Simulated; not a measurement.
GeS: consecutive steps of a trajectory

Theory: DFT PBEsol, scalar-relativistic, plane waves, PAW. The runs took a 420 eV cutoff, a shifted (0.5, 0.5, 0.0 steps) 2×2×1 mesh and Fermi–Dirac smearing (0.02 eV). The mesh is coarse. No spin polarisation.

16 atoms, starting at 1.00 times the perfect crystal's volume (space group Pnma, the cell as given, not relaxed at this level); Langevin thermostat at 200 K (friction 0.05 fs⁻¹), fixed cell; 59 steps of 3 fs. The run is short and not equilibrated.

Positions in Å, velocities in 0.01 Å/fs, forces in eV/Å; dE is the potential energy from the first frame shown.

```xyz
16
Lattice="0.0000 3.6500 -4.3000 0.0000 3.6500 4.3000 10.4400 0.0000 0.0000" Properties=species:S:1:pos:R:3:v100:R:3:forces:R:3 pbc="T T T" time_fs=60.00 dE_eV=0.0000 T_K=250
Ge    1.2493    0.9270    0.4599   -0.1367    0.1180   -0.2349    0.1740    0.0133    0.3280
Ge    1.4076    4.5738    0.4437    0.2954   -0.1172    0.1620    0.0375    0.0804    0.2507
Ge    9.1827    6.3340   -0.4097    0.0246    0.0035    0.1963   -0.5025    0.2023   -0.2888
Ge    9.1147    2.7568   -0.4297   -0.0335    0.1073    0.2513   -0.1536   -0.1222   -0.1093
Ge    3.8635    2.7022    2.6568   -0.3437   -0.0802   -0.2122   -0.1821    0.2729   -0.1402
Ge    3.8954    2.7156   -1.6798   -0.1432   -0.0944    0.0964   -0.5086    0.0665    0.2769
Ge    6.5080    4.6235   -2.6128    0.2255    0.0521    0.1525    0.4643   -0.0360    0.0423
Ge    6.5611    4.6197    1.7279    0.3145    0.2788    0.0868    0.7108   -0.1290   -0.1655
S     8.9685    4.5388   -2.1271    0.0372    0.1654    0.2661   -0.0899    0.1883    0.2240
S     9.1066    4.5746    2.1813   -0.1125   -0.2816   -0.1721   -0.5733   -0.1084    0.0973
S     1.4394    2.7701    2.1262    0.0525    0.1504   -0.0965    0.0575   -0.1240   -0.1241
S     1.4447    2.8006   -2.0421   -0.1933   -0.1674   -0.1766    0.1455   -0.0771   -0.3530
S     6.7153    2.6840   -0.0405   -0.4297    0.0342   -0.3112   -0.3435    0.3917    0.2002
S     6.6987    6.4681    0.0915   -0.4094   -0.3233    0.0924    0.0869   -0.3066   -0.1044
S     3.8071    4.6514    0.0528    0.3451    0.0355   -0.3138    0.1584   -0.5335    0.0135
S     3.6297    0.8722    0.0029   -0.0064    0.3934   -0.0999    0.5186    0.2212   -0.1475
16
Lattice="0.0000 3.6500 -4.3000 0.0000 3.6500 4.3000 10.4400 0.0000 0.0000" Properties=species:S:1:pos:R:3:v100:R:3:forces:R:3 pbc="T T T" time_fs=63.00 dE_eV=-0.0199 T_K=221
Ge    1.2449    0.9314    0.4539   -0.1559    0.1746   -0.1669    0.1887   -0.0061    0.3412
Ge    1.4147    4.5701    0.4459    0.1805   -0.1235   -0.0135    0.0521    0.1102    0.2259
Ge    9.1810    6.3338   -0.4039   -0.1349   -0.0160    0.1880   -0.5372    0.2095   -0.2924
Ge    9.1129    2.7613   -0.4238   -0.0894    0.1960    0.1424   -0.2140   -0.1483   -0.1375
Ge    3.8554    2.7009    2.6492   -0.1982   -0.0089   -0.2917   -0.1252    0.2952   -0.1379
Ge    3.8912    2.7134   -1.6766   -0.1310   -0.0512    0.1118   -0.4804    0.0830    0.2380
Ge    6.5133    4.6250   -2.6074    0.1234    0.0471    0.2073    0.4242   -0.0451    0.0189
Ge    6.5713    4.6277    1.7289    0.3653    0.2536   -0.0181    0.6442   -0.1803   -0.1149
S     8.9669    4.5433   -2.1208   -0.1422    0.1358    0.1483   -0.0630    0.1680    0.2067
S     9.1004    4.5682    2.1773   -0.3015   -0.1416   -0.0918   -0.5125   -0.0687    0.1114
S     1.4416    2.7734    2.1264    0.0927    0.0702    0.1115    0.0040   -0.1531   -0.1146
S     1.4411    2.7957   -2.0492   -0.0484   -0.1590   -0.2997    0.1403   -0.0557   -0.3509
S     6.7038    2.6816   -0.0494   -0.3297   -0.2004   -0.2805   -0.2680    0.3793    0.2099
S     6.6870    6.4576    0.0961   -0.3695   -0.3696    0.2184    0.1611   -0.2190   -0.1139
S     3.8175    4.6497    0.0454    0.3483   -0.1523   -0.1797    0.0777   -0.5282    0.0411
S     3.6253    0.8820   -0.0019   -0.2849    0.2617   -0.2134    0.5078    0.1592   -0.1309
16
Lattice="0.0000 3.6500 -4.3000 0.0000 3.6500 4.3000 10.4400 0.0000 0.0000" Properties=species:S:1:pos:R:3:v100:R:3:forces:R:3 pbc="T T T" time_fs=66.00 dE_eV=-0.0366 T_K=232
Ge    1.2416    0.9353    0.4496   -0.0617    0.0879   -0.1159    0.1898   -0.0287    0.3476
Ge    1.4179    4.5658    0.4461    0.0354   -0.1680    0.0233    0.0906    0.1336    0.2086
Ge    9.1790    6.3321   -0.3996   -0.0037   -0.1009    0.0966   -0.5630    0.2272   -0.2933
Ge    9.1098    2.7651   -0.4199   -0.1183    0.0542    0.1159   -0.2552   -0.1632   -0.1572
Ge    3.8513    2.7029    2.6401   -0.0734    0.1410   -0.3114   -0.0935    0.2789   -0.1045
Ge    3.8882    2.7115   -1.6732   -0.0709   -0.0802    0.1176   -0.4515    0.0987    0.1975
Ge    6.5159    4.6256   -2.5998    0.0475   -0.0045    0.2937    0.3772   -0.0547   -0.0136
Ge    6.5826    4.6368    1.7272    0.3841    0.3519   -0.0949    0.5494   -0.2524   -0.0413
S     8.9588    4.5500   -2.1168   -0.4009    0.3069    0.1215   -0.0107    0.1365    0.1975
S     9.0892    4.5655    2.1765   -0.4391   -0.0381    0.0386   -0.4140   -0.0500    0.1127
S     1.4434    2.7754    2.1274    0.0279    0.0621   -0.0414   -0.0431   -0.1760   -0.1110
S     1.4389    2.7886   -2.0575   -0.0956   -0.3118   -0.2512    0.1221   -0.0274   -0.3482
S     6.6955    2.6756   -0.0576   -0.2260   -0.1962   -0.2686   -0.2198    0.3732    0.2190
S     6.6771    6.4452    0.1033   -0.2884   -0.4509    0.2596    0.2217   -0.1138   -0.1396
S     3.8276    4.6427    0.0421    0.3192   -0.3127   -0.0395   -0.0106   -0.4845    0.0340
S     3.6199    0.8902   -0.0081   -0.0725    0.2803   -0.2045    0.5106    0.1024   -0.1083
16
Lattice="0.0000 3.6500 -4.3000 0.0000 3.6500 4.3000 10.4400 0.0000 0.0000" Properties=species:S:1:pos:R:3:v100:R:3:forces:R:3 pbc="T T T" time_fs=69.00 dE_eV=-0.0450 T_K=186
Ge    1.2403    0.9374    0.4451   -0.0281    0.0464   -0.1849    0.1978   -0.0470    0.3479
Ge    1.4208    4.5612    0.4458    0.1584   -0.1368   -0.0398    0.1234    0.1572    0.1846
Ge    9.1791    6.3292   -0.3991    0.0108   -0.0907   -0.0647   -0.5786    0.2440   -0.2884
Ge    9.1083    2.7650   -0.4173    0.0160   -0.0616    0.0599   -0.2850   -0.1632   -0.1739
Ge    3.8485    2.7070    2.6320   -0.1111    0.1373   -0.2336   -0.0768    0.2483   -0.0700
Ge    3.8866    2.7099   -1.6712   -0.0385   -0.0245    0.0142   -0.4367    0.1098    0.1666
Ge    6.5154    4.6258   -2.5916   -0.0785    0.0160    0.2562    0.3480   -0.0637   -0.0547
Ge    6.5934    4.6482    1.7241    0.3309    0.4023   -0.1099    0.4470   -0.3502    0.0488
S     8.9498    4.5562   -2.1140   -0.1907    0.1069    0.0617    0.0350    0.0976    0.1926
S     9.0768    4.5622    2.1766   -0.3842   -0.1830   -0.0296   -0.3037   -0.0354    0.1090
S     1.4430    2.7767    2.1262   -0.0591    0.0191   -0.0420   -0.0677   -0.1951   -0.0966
S     1.4350    2.7829   -2.0668   -0.1624   -0.0700   -0.3729    0.1235   -0.0105   -0.3374
S     6.6916    2.6682   -0.0646   -0.0300   -0.2977   -0.1977   -0.1961    0.3705    0.2268
S     6.6719    6.4315    0.1115   -0.0560   -0.4611    0.2835    0.2649    0.0107   -0.1816
S     3.8376    4.6336    0.0390    0.3427   -0.2920   -0.1718   -0.0930   -0.4335    0.0208
S     3.6192    0.8956   -0.0112    0.0201    0.0761    0.0048    0.4978    0.0603   -0.0945
16
Lattice="0.0000 3.6500 -4.3000 0.0000 3.6500 4.3000 10.4400 0.0000 0.0000" Properties=species:S:1:pos:R:3:v100:R:3:forces:R:3 pbc="T T T" time_fs=72.00 dE_eV=-0.0462 T_K=213
Ge    1.2398    0.9395    0.4397    0.0013    0.0933   -0.1778    0.1970   -0.0664    0.3442
Ge    1.4254    4.5573    0.4440    0.1476   -0.1238   -0.0820    0.1407    0.1717    0.1682
Ge    9.1799    6.3265   -0.3995    0.0464   -0.0854    0.0432   -0.5854    0.2541   -0.2814
Ge    9.1079    2.7618   -0.4164   -0.0367   -0.1499   -0.0035   -0.3111   -0.1611   -0.1805
Ge    3.8462    2.7102    2.6250   -0.0452    0.0717   -0.2301   -0.0781    0.2272   -0.0482
Ge    3.8842    2.7085   -1.6692   -0.1186   -0.0670    0.1158   -0.4144    0.1146    0.1323
Ge    6.5130    4.6266   -2.5844   -0.0837    0.0399    0.2223    0.3424   -0.0732   -0.0991
Ge    6.6027    4.6603    1.7208    0.2869    0.4034   -0.1046    0.3381   -0.4577    0.1443
S     8.9436    4.5583   -2.1089   -0.2275    0.0341    0.2786    0.0536    0.0738    0.1767
S     9.0620    4.5572    2.1760   -0.5973   -0.1497   -0.0102   -0.1765   -0.0222    0.1039
S     1.4386    2.7738    2.1257   -0.2333   -0.2082    0.0118   -0.0615   -0.1856   -0.0874
S     1.4318    2.7810   -2.0790   -0.0545   -0.0558   -0.4336    0.1228   -0.0158   -0.3193
S     6.6895    2.6610   -0.0726   -0.1125   -0.1850   -0.3340   -0.1799    0.3667    0.2393
S     6.6706    6.4190    0.1185   -0.0328   -0.3639    0.1789    0.2881    0.1383   -0.2308
S     3.8477    4.6240    0.0332    0.3282   -0.3440   -0.2167   -0.1660   -0.3891    0.0233
S     3.6188    0.8998   -0.0128   -0.0475    0.2063   -0.1142    0.4901    0.0247   -0.0855
16
Lattice="0.0000 3.6500 -4.3000 0.0000 3.6500 4.3000 10.4400 0.0000 0.0000" Properties=species:S:1:pos:R:3:v100:R:3:forces:R:3 pbc="T T T" time_fs=75.00 dE_eV=-0.0417 T_K=200
Ge    1.2398    0.9417    0.4373   -0.0019    0.0568    0.0170    0.1867   -0.0921    0.3354
Ge    1.4287    4.5532    0.4420    0.0738   -0.1474   -0.0552    0.1574    0.1756    0.1659
Ge    9.1822    6.3255   -0.3982    0.1071    0.0137    0.0393   -0.5948    0.2599   -0.2783
Ge    9.1061    2.7572   -0.4167   -0.0853   -0.1585   -0.0188   -0.3396   -0.1575   -0.1770
Ge    3.8434    2.7109    2.6182   -0.1391   -0.0250   -0.2239   -0.0865    0.2188   -0.0421
Ge    3.8795    2.7046   -1.6664   -0.1908   -0.1922    0.0694   -0.3605    0.1251    0.0822
Ge    6.5090    4.6249   -2.5790   -0.1826   -0.1546    0.1337    0.3484   -0.0681   -0.1359
Ge    6.6094    4.6721    1.7178    0.1604    0.3813   -0.0961    0.2221   -0.5687    0.2431
S     8.9394    4.5595   -2.0997   -0.0501    0.0413    0.3349    0.0539    0.0553    0.1464
S     9.0450    4.5526    2.1735   -0.5274   -0.1576   -0.1607   -0.0348   -0.0134    0.1042
S     1.4316    2.7660    2.1287   -0.2329   -0.3118    0.1849   -0.0396   -0.1447   -0.0911
S     1.4334    2.7801   -2.0896    0.1596   -0.0005   -0.2719    0.0843   -0.0319   -0.3047
S     6.6849    2.6565   -0.0815   -0.1883   -0.1135   -0.2612   -0.1534    0.3504    0.2569
S     6.6707    6.4084    0.1252    0.0406   -0.3387    0.2651    0.3060    0.2612   -0.2913
S     3.8560    4.6154    0.0224    0.2254   -0.2308   -0.4958   -0.2339   -0.3577    0.0501
S     3.6179    0.9031   -0.0163   -0.0069    0.0120   -0.1175    0.4842   -0.0123   -0.0636
16
Lattice="0.0000 3.6500 -4.3000 0.0000 3.6500 4.3000 10.4400 0.0000 0.0000" Properties=species:S:1:pos:R:3:v100:R:3:forces:R:3 pbc="T T T" time_fs=78.00 dE_eV=-0.0308 T_K=178
Ge    1.2403    0.9449    0.4368    0.0317    0.1539   -0.0501    0.1750   -0.1211    0.3291
Ge    1.4319    4.5502    0.4407    0.1360   -0.0508   -0.0309    0.1546    0.1712    0.1721
Ge    9.1872    6.3256   -0.3974    0.2262   -0.0056    0.0188   -0.6052    0.2607   -0.2741
Ge    9.1031    2.7533   -0.4176   -0.1192   -0.0989   -0.0402   -0.3563   -0.1607   -0.1677
Ge    3.8419    2.7087    2.6132    0.0343   -0.1227   -0.1083   -0.1001    0.2242   -0.0523
Ge    3.8740    2.6986   -1.6654   -0.1755   -0.2093   -0.0006   -0.2879    0.1331    0.0421
Ge    6.5042    4.6186   -2.5773   -0.1329   -0.2678   -0.0167    0.3603   -0.0472   -0.1476
Ge    6.6151    4.6818    1.7167    0.2203    0.2655    0.0275    0.1263   -0.6679    0.3272
S     8.9377    4.5614   -2.0877   -0.0619    0.0855    0.4655    0.0385    0.0266    0.1080
S     9.0329    4.5443    2.1669   -0.2767   -0.3915   -0.2771    0.0774    0.0140    0.1143
S     1.4249    2.7565    2.1344   -0.2082   -0.3165    0.1966   -0.0099   -0.0943   -0.1067
S     1.4403    2.7788   -2.0962    0.3006   -0.0870   -0.1735    0.0118   -0.0497   -0.2973
S     6.6805    2.6506   -0.0867   -0.1081   -0.2772   -0.0811   -0.1293    0.3427    0.2586
S     6.6724    6.4007    0.1313    0.0736   -0.1717    0.1423    0.3218    0.3493   -0.3520
S     3.8592    4.6101    0.0083   -0.0135   -0.1193   -0.4433   -0.2604   -0.3559    0.0938
S     3.6173    0.9016   -0.0180   -0.0370   -0.1143    0.0031    0.4834   -0.0250   -0.0473
```

What is the next frame? The thermostat's random kicks make it one of many possible.

```xyz
16
Lattice="0.0000 3.6500 -4.3000 0.0000 3.6500 4.3000 10.4400 0.0000 0.0000" Properties=species:S:1:pos:R:3:v100:R:3:forces:R:3 pbc="T T T" time_fs=81.00 dE_eV=-0.0123 T_K=191
Ge    1.2402    0.9501    0.4349   -0.0406    0.1935   -0.0761    0.1466   -0.1525    0.3341
Ge    1.4348    4.5494    0.4407    0.0607   -0.0017    0.0360    0.1322    0.1611    0.1766
Ge    9.1939    6.3254   -0.3975    0.2154   -0.0060   -0.0251   -0.6249    0.2680   -0.2629
Ge    9.0998    2.7483   -0.4202   -0.0983   -0.2335   -0.1283   -0.3586   -0.1551   -0.1510
Ge    3.8418    2.7057    2.6074   -0.0381   -0.0751   -0.2774   -0.1221    0.2328   -0.0465
Ge    3.8696    2.6925   -1.6648   -0.1216   -0.1935    0.0401   -0.2186    0.1366    0.0189
Ge    6.5011    4.6107   -2.5758   -0.0748   -0.2542    0.1156    0.3540   -0.0180   -0.1442
Ge    6.6208    4.6903    1.7168    0.1532    0.2992   -0.0182    0.0472   -0.7528    0.3957
S     8.9340    4.5664   -2.0742   -0.1875    0.2424    0.4286    0.0385   -0.0232    0.0627
S     9.0253    4.5367    2.1591   -0.2242   -0.1167   -0.2441    0.1596    0.0421    0.1222
S     1.4196    2.7491    2.1412   -0.1493   -0.1748    0.2552    0.0128   -0.0573   -0.1281
S     1.4492    2.7737   -2.1010    0.2877   -0.2571   -0.1440   -0.0726   -0.0439   -0.2991
S     6.6778    2.6440   -0.0882   -0.0706   -0.1690   -0.0201   -0.1200    0.3427    0.2496
S     6.6695    6.3969    0.1372   -0.2631   -0.0810    0.2478    0.3548    0.4075   -0.4053
S     3.8575    4.6054   -0.0045   -0.1049   -0.1965   -0.4081   -0.2475   -0.3553    0.1270
S     3.6114    0.8997   -0.0162   -0.3508   -0.0162    0.1156    0.5187   -0.0327   -0.0498
```

Wall times with 16 atoms in the input: PBEsol single point, 2.9 s; PBEsol dynamics run, 2 min. They ran on 4 threads (processor not recorded). Launch command: `dft run input.yaml --threads 4 --pin off --max-ram 5120MiB --backend cpu --events-out ev --progress --plain --runs-dir out`. Each time covers all that its run computed. The program was a development build.
